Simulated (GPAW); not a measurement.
# BAs (F-43m) in GPAW: further runs, part 2 of 2

GPAW 26.7.0. Earlier steps stand in the parts before.

**4. Single point, PBE**

Input file run.py:

```python
from ase import Atoms
from ase.dft.bandgap import bandgap
from ase.io import write
from ase.units import GPa
from gpaw import GPAW, PW

atoms = Atoms(['As', 'B'],
              cell=[[0.0, 2.3885, 2.3885],
                    [2.3885, 0.0, 2.3885],
                    [2.3885, 2.3885, 0.0]],
              scaled_positions=[[0.75, 0.75, 0.75],
                                [0.0, 0.0, 0.0]],
              pbc=True)

calc = GPAW(mode=PW(800),
            xc='PBE',
            kpts={'size': (10, 10, 10), 'gamma': True},
            occupations={'name': 'methfessel-paxton', 'order': 0, 'width': 0.028999999999999998},
            nbands=11,
            convergence={'density': 1e-05, 'energy': 1e-05},
            maxiter=150,
            txt='gpaw.txt')
atoms.calc = calc
energy = atoms.get_potential_energy()
forces = atoms.get_forces()
stress = atoms.get_stress()
calc.write('gs.gpw')
write('result.traj', atoms)
print(f'Energy: {energy:.6f} eV')
print('Forces (eV/A):')
print(forces.round(4))
print('Stress (GPa):', (stress / GPa).round(3))
print('Fermi level:', round(calc.get_fermi_level(), 4), 'eV')
print(f'Gap: {bandgap(calc)[0]:.4f} eV, direct: {bandgap(calc, direct=True)[0]:.4f} eV')
```

Potentials or basis: GPAW PAW data sets (gpaw-data 1.2.1), pw.

The run is started by

```
OMP_NUM_THREADS=1 python run.py
```

gpaw.txt:

```text
__  _  _
 | _ |_)|_||  |
 |__||  | ||/\| - 26.7.0

Input parameters:
  mode=PW(ecut=800.0),
  convergence={'density': 1e-05, 'energy': 1e-05},
  kpts=MonkhorstPack(size=(10, 10, 10), gamma=True),
  maxiter=150,
  nbands=11,
  occupations=Occupations(name='methfessel-paxton', order=0, width=0.028999999999999998),
  xc=XC(name='PBE')

Diagonalizing LCAO Hamiltonian
Converting LCAO to pw mode

                   As

       B

Atoms  # Å, Bohr magnetons
|   | symbol |        x |        y |        z |    initial magnetic moments |
|---|--------|----------|----------|----------|-----------------------------|
| 0 |     As | 3.582750 | 3.582750 | 3.582750 | ( 0.0000,  0.0000,  0.0000) |
| 1 |      B | 0.000000 | 0.000000 | 0.000000 | ( 0.0000,  0.0000,  0.0000) |

Unit cell  # Å
| periodic |        x |        y |        z |  lengths |    angles |
|----------|----------|----------|----------|----------|-----------|
|      yes | 0.000000 | 2.388500 | 2.388500 | 3.377849 | 60.000000 |
[... 183 lines left out ...]
  External:          0.000000
  Xc:              -13.720617
  Entropy:          -0.000000
  Spinorbit:         0.000000
  ----------------------------
  Free energy:     -11.405605
  Extrapolated:    -11.405605

dipole moment: (-3.231627, -3.231627, -3.231627)  # |e|*Ang

Fermi level: 8.624
Eigenvalues  # (at kpt = [0.000, 0.000, 0.000])
| band index |      eig [eV] | occ [0-2] |
|------------|---------------|-----------|
|          0 |        -7.417 |     2.000 |
|          1 |         7.977 |     2.000 |
|          2 |         7.977 |     2.000 |
|          3 |         7.977 |     2.000 |
|          4 |        11.269 |     0.000 |
|          5 |        11.269 |     0.000 |
|          6 |        11.269 |     0.000 |
|          7 |        12.699 |     0.000 |
|          8 |        17.623 |     0.000 |
|          9 |        21.060 |     0.000 |
|         10 |        21.061 |     0.000 |

Gap: 1.182 eV
Transition (v -> c):
  (s=0, k=0, n=3, [0.00, 0.00, 0.00]) -> (s=0, k=24, n=4, [0.40, 0.40, 0.00])
Direct/indirect transitions are different
Direct gap: 3.293 eV
Transition at: (s=0, k=0, n=3, [0.00, 0.00, 0.00])

Forces  # eV/Ang
|       x |        y |        z |
|---------|----------|----------|
| 0.00000 | -0.00000 | -0.00000 |  # As   0
| 0.00000 |  0.00000 |  0.00000 |  # B    1

Stress tensor  # eV/Ang^3
|         x |         y |         z |
|-----------|-----------|-----------|
| -0.020458 |  0.000000 | -0.000000 |
|  0.000000 | -0.020458 | -0.000000 |
| -0.000000 | -0.000000 | -0.020458 |

# Writing to gs.gpw (mode='')
```

stdout:

```text
Energy: -11.405605 eV
Forces (eV/A):
[[ 0. -0. -0.]
 [ 0.  0.  0.]]
Stress (GPa): [-3.278 -3.278 -3.278 -0.    -0.     0.   ]
Fermi level: 8.6238 eV
Gap: 1.1821 eV, direct: 3.2928 eV
```

Results:

```
Free energy            : -11.4056 eV
Pressure               : 3.3 GPa
Band gap on the k mesh : 1.18 eV, indirect (least direct gap 3.29 eV)
```

A k mesh can miss the band edges. A hybrid or GW would open this gap; PBE tends to underestimate it.

**5. Single point, PBE**

Input file run.py:

```python
from ase.dft.bandgap import bandgap
from ase.io import read, write
from ase.units import Bohr, GPa
from gpaw import GPAW, PW
from gpaw.elf import elf_from_dft_calculation

atoms = read('BAs.xyz')

calc = GPAW(mode=PW(800),
            xc='PBE',
            kpts={'size': (10, 10, 10), 'gamma': True},
            occupations={'name': 'methfessel-paxton', 'order': 0, 'width': 0.03},
            nbands=11,
            convergence={'density': 1e-05, 'energy': 1e-05},
            maxiter=150,
            txt='gpaw.txt')
atoms.calc = calc
energy = atoms.get_potential_energy()
forces = atoms.get_forces()
stress = atoms.get_stress()
calc.write('gs.gpw')
write('result.traj', atoms)
print(f'Energy: {energy:.6f} eV')
print('Forces (eV/A):')
print(forces.round(4))
print('Stress (GPa):', (stress / GPa).round(3))
print('Fermi level:', round(calc.get_fermi_level(), 4), 'eV')
print(f'Gap: {bandgap(calc)[0]:.4f} eV, direct: {bandgap(calc, direct=True)[0]:.4f} eV')

# fields on the real-space grid
write('density.cube', atoms, data=calc.get_pseudo_density() * Bohr**3)
write('potential.cube', atoms, data=calc.get_electrostatic_potential())
write('elf.cube', atoms, data=elf_from_dft_calculation(calc).data)
```

Input file BAs.xyz:

```xyz
2
Lattice="0.0000000000 2.3885000000 2.3885000000 2.3885000000 0.0000000000 2.3885000000 2.3885000000 2.3885000000 0.0000000000" Properties=species:S:1:pos:R:3 pbc="T T T"
As     3.5827500000      3.5827500000      3.5827500000
B      0.0000000000      0.0000000000      0.0000000000
```

The run is started by

```
OMP_NUM_THREADS=1 python run.py
```

It converged, with:

```yaml
Free_energy: -11.4056 eV
Pressure: 3.3 GPa
Band_gap_on_the_k_mesh: 1.18 eV, indirect (least direct gap 3.29 eV)
```

Levels at points of the mesh, in eV from the valence-band top:
| k point | band 1 | band 2 | band 3 | band 4 | band 5 | band 6 | band 7 |
| --- | --- | --- | --- | --- | --- | --- | --- |
| (0.00, 0.00, 0.00) | -15.39 | 0.00 | 0.00 | 0.00 | 3.29 | 3.29 | 3.29 |
| (0.50, 0.50, 0.00) | -11.21 | -8.53 | -4.07 | -4.07 | 1.43 | 1.45 | 11.41 |
| (0.50, 0.50, 0.50) | -12.52 | -8.78 | -1.82 | -1.82 | 2.71 | 4.80 | 4.80 |

A k mesh can miss the band edges. As with any semilocal functional, this PBE gap is likely too small.

**6. Single point, RPBE**

run.py: that of step 5 with these lines changed.

```diff
@@ -6,8 +6,8 @@
 
-atoms = read('BAs.xyz')
+atoms = read('POSCAR')
 
 calc = GPAW(mode=PW(800),
-            xc='PBE',
+            xc='RPBE',
             kpts={'size': (10, 10, 10), 'gamma': True},
-            occupations={'name': 'methfessel-paxton', 'order': 0, 'width': 0.03},
+            occupations={'name': 'methfessel-paxton', 'order': 0, 'width': 0.05},
             nbands=11,
```

Input file POSCAR:

```
BAs
1.0
    0.0000000000      2.3885000000      2.3885000000
    2.3885000000      0.0000000000      2.3885000000
    2.3885000000      2.3885000000      0.0000000000
As B
1 1
Direct
    0.7500000000      0.7500000000      0.7500000000
    0.0000000000      0.0000000000      0.0000000000
```

Potentials or basis: the program's PAW data sets (release 1.2.1) made for this functional, pw.

The run is started by

```
OMP_NUM_THREADS=1 python run.py
```

gpaw.txt:

```text
__  _  _
 | _ |_)|_||  |
 |__||  | ||/\| - 26.7.0

Input parameters:
  mode=PW(ecut=800.0),
  convergence={'density': 1e-05, 'energy': 1e-05},
  kpts=MonkhorstPack(size=(10, 10, 10), gamma=True),
  maxiter=150,
  nbands=11,
  occupations=Occupations(name='methfessel-paxton', order=0, width=0.05),
  xc=XC(name='RPBE')

Diagonalizing LCAO Hamiltonian
Converting LCAO to pw mode

                   As

       B

Atoms  # Å, Bohr magnetons
|   | symbol |        x |        y |        z |    initial magnetic moments |
|---|--------|----------|----------|----------|-----------------------------|
| 0 |     As | 3.582750 | 3.582750 | 3.582750 | ( 0.0000,  0.0000,  0.0000) |
| 1 |      B | 0.000000 | 0.000000 | 0.000000 | ( 0.0000,  0.0000,  0.0000) |

Unit cell  # Å
| periodic |        x |        y |        z |  lengths |    angles |
|----------|----------|----------|----------|----------|-----------|
|      yes | 0.000000 | 2.388500 | 2.388500 | 3.377849 | 60.000000 |
|      yes | 2.388500 | 0.000000 | 2.388500 | 3.377849 | 60.000000 |
|      yes | 2.388500 | 2.388500 | 0.000000 | 3.377849 | 60.000000 |

Number of symmetries: 24
Symmetry operations  # r_c * U_cc + t_c -> r_c
|    | kind |            matrix            |
|----|------|------------------------------|
|  0 |  E   |  1, 0, 0,  0, 1, 0,  0, 0, 1 |
|  1 |  σ   |  1, 0, 0,  0, 0, 1,  0, 1, 0 |
|  2 |  σ   |  1, 0,-1,  0, 1,-1,  0, 0,-1 |
|  3 |  C3  |  1, 0,-1,  0, 0,-1,  0, 1,-1 |
|  4 |  C3  |  1,-1, 0,  0,-1, 1,  0,-1, 0 |
|  5 |  σ   |  1,-1, 0,  0,-1, 0,  0,-1, 1 |
|  6 |  σ   |  0, 1, 0,  1, 0, 0,  0, 0, 1 |
|  7 |  C3  |  0, 1, 0,  0, 0, 1,  1, 0, 0 |
[... 148 lines left out ...]
SCF iterations
|iter     | |      energy | eigst |  dens |
|---------|-|-------------|-------|-------|
|iter:   1| |  -11.173433 | -0.27 |       |
|iter:   2| |  -11.061504 | -2.34 | -0.72 |
|iter:   3| |  -10.634372 | -1.70 | -0.76 |
|iter:   4| |  -10.635136 | -3.12 | -1.44 |
|iter:   5| |  -10.636224 | -3.93 | -1.88 |
|iter:   6| |  -10.636289 | -5.65 | -2.66 |
|iter:   7| |  -10.636291c| -7.19 | -3.49 |
|iter:   8| |  -10.636291c| -7.94c| -4.00 |
|iter:   9| |  -10.636291c| -8.53c| -5.07c|

Converged in 9 steps
Energy contributions relative to reference atoms: (reference = -62180.162683)

Energy contributions:
  Kinetic:          20.498870
  Coulomb:         -18.082993
  Zero:             -0.009502
  External:          0.000000
  Xc:              -13.042666
  Entropy:          -0.000000
  Spinorbit:         0.000000
  ----------------------------
  Free energy:     -10.636291
  Extrapolated:    -10.636291

dipole moment: (-3.226451, -3.226451, -3.226451)  # |e|*Ang

Fermi level: 8.673
Eigenvalues  # (at kpt = [0.000, 0.000, 0.000])
| band index |      eig [eV] | occ [0-2] |
|------------|---------------|-----------|
|          0 |        -7.313 |     2.000 |
|          1 |         8.085 |     2.000 |
|          2 |         8.085 |     2.000 |
|          3 |         8.085 |     2.000 |
|          4 |        11.378 |     0.000 |
|          5 |        11.378 |     0.000 |
|          6 |        11.378 |     0.000 |
|          7 |        12.838 |     0.000 |
|          8 |        17.880 |     0.000 |
|          9 |        21.109 |     0.000 |
|         10 |        21.109 |     0.000 |

Gap: 1.214 eV
Transition (v -> c):
  (s=0, k=0, n=3, [0.00, 0.00, 0.00]) -> (s=0, k=24, n=4, [0.40, 0.40, 0.00])
Direct/indirect transitions are different
Direct gap: 3.293 eV
Transition at: (s=0, k=0, n=3, [0.00, 0.00, 0.00])

Forces  # eV/Ang
|       x |        y |        z |
|---------|----------|----------|
| 0.00000 |  0.00000 | -0.00000 |  # As   0
| 0.00000 | -0.00000 | -0.00000 |  # B    1

Stress tensor  # eV/Ang^3
|         x |         y |         z |
|-----------|-----------|-----------|
| -0.037207 | -0.000000 |  0.000000 |
| -0.000000 | -0.037207 | -0.000000 |
|  0.000000 | -0.000000 | -0.037207 |

# Writing to gs.gpw (mode='')
```

What came out:

- Free energy: -10.6363 eV
- Pressure: 6.0 GPa
- Band gap on the k mesh: 1.21 eV, indirect (least direct gap 3.29 eV)

**7. Overview**

| task | level | potentials or basis | cell | smearing | eigensolver | optimizer | fmax | max steps | convergence | gap on the mesh (eV) | pressure (GPa) | relaxed volume (Å³/atom) |
| --- | --- | --- | --- | --- | --- | --- | --- | --- | --- | --- | --- | --- |
| relaxation of cell and atoms | BLYP+D3(BJ) | PAW data sets generated in the run's folder for this functional, pw | relaxed | fermi-dirac 0.05 eV | davidson | BFGS | 0.02 eV/Å | 100 | density=1e-05 forces=0.0001 | 1.41 | 0.0 | 13.59 |
| relaxation of cell and atoms | BLYP+D4 | PAW data sets generated in the run's folder for this functional, pw | relaxed | fermi-dirac 0.05 eV | davidson | BFGS | 0.02 eV/Å | 60 | density=1e-05 forces=0.0001 | 1.41 | 0.0 | 13.55 |
| single point | PBE | GPAW PAW data sets (gpaw-data 1.2.1), pw | as given | gaussian 0.029 eV | - | - | - | - | - | 1.18 | 3.3 | - |
| single point | PBE | GPAW PAW data sets (gpaw-data 1.2.1), pw | as given | gaussian 0.03 eV | - | - | - | - | - | 1.18 | 3.3 | - |
| single point | RPBE | the program's PAW data sets (release 1.2.1) made for this functional, pw | as given | gaussian 0.05 eV | - | - | - | - | - | 1.21 | 6.0 | - |

Alike in all rows: no spin polarisation; k mesh 10 × 10 × 10; cutoff (eV) 800.

Caveats: the real-space grid changes only in steps as the cell moves (some runs).

Absolute energies hang on the potentials; compare differences alone.
